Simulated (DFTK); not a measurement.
Input of a DFTK 0.8.2 run:

The input run.jl:

```julia
using DFTK
using PseudoPotentialData
using Unitful, UnitfulAtomic
using LinearAlgebra, Printf
include("save.jl")
disable_threading()

# lattice vectors are the columns
lattice = austrip(1u"Å") * [  4.1681106533  -2.0840553266            0.0;
                      0.0   3.6096897115            0.0;
                      0.0            0.0     6.83999007]
symbols   = [:In, :In, :P, :P]
positions = [[0.3333333333, 0.6666666667, 0.00019625],
             [0.6666666667, 0.3333333333, 0.50019625],
             [0.3333333333, 0.6666666667, 0.37480475],
             [0.6666666667, 0.3333333333, 0.87480475]]
pseudopotentials = PseudoFamily("dojo.nc.sr.pbe.v0_4_1.standard.upf")
elements = Dict(s => ElementPsp(s, pseudopotentials) for s in unique(symbols))
atoms    = [elements[s] for s in symbols]

build_model(lattice, positions; symmetries=true) =
    model_DFT(lattice, atoms, positions;
              functionals=PBE(),
              temperature=austrip(0.05u"eV"),
              smearing=Smearing.FermiDirac(),
              symmetries)
Ecut  = 35.0  # hartree
kgrid = [7, 7, 4]
tol   = 1e-6
to_GPa = ustrip(uconvert(u"GPa", 1u"hartree/bohr^3"))

model = build_model(lattice, positions)
basis = PlaneWaveBasis(model; Ecut, kgrid)
display(basis)
scfres = self_consistent_field(basis;
                               tol,
                               nbandsalg=AdaptiveBands(model; n_bands_converge=23))
display(scfres.energies)
@printf "Fermi level: %.6f eV\n" ustrip(auconvert(u"eV", something(scfres.εF, NaN)))
forces = compute_forces_cart(scfres)
println("Forces (eV/Å)")
for (s, f) in zip(symbols, forces)
    @printf "%-3s %12.6f %12.6f %12.6f\n" s ustrip.(auconvert.(u"eV/Å", f))...
end
stress = compute_stresses_cart(scfres)
println("Stress (GPa)")
display(round.(stress * to_GPa; digits=4))
println("Levels at the first k-point (eV): ", round.(ustrip.(auconvert.(u"eV", scfres.eigenvalues[1][1:scfres.n_bands_converge])); digits=4))
save_scf!(scfres; forces, stress)
```

Potentials or basis: dojo.nc.sr.pbe.v0_4_1.standard.upf (PBE).

Run with:

```sh
$ julia --threads=1 run.jl  # save.jl only writes the numbers to a file and isn't shown; printed stress counts tension as positive; times include loading and compiling
```

Estimate the band gap on the k mesh.

0.65 eV, direct.

Estimate the pressure.

1.8 GPa.

Caveat: spin-orbit coupling is left out, which moves the levels of the heavy elements. Expect the measured gap to be larger: semilocal functionals such as PBE lack the derivative discontinuity.

Time and hardware: the PBE single point behind this (4 atoms in its input) took 5.9 min (wall time) on one thread of Intel Xeon Platinum 8375C (Ice Lake). The host was shared with other jobs, which can slow a run.
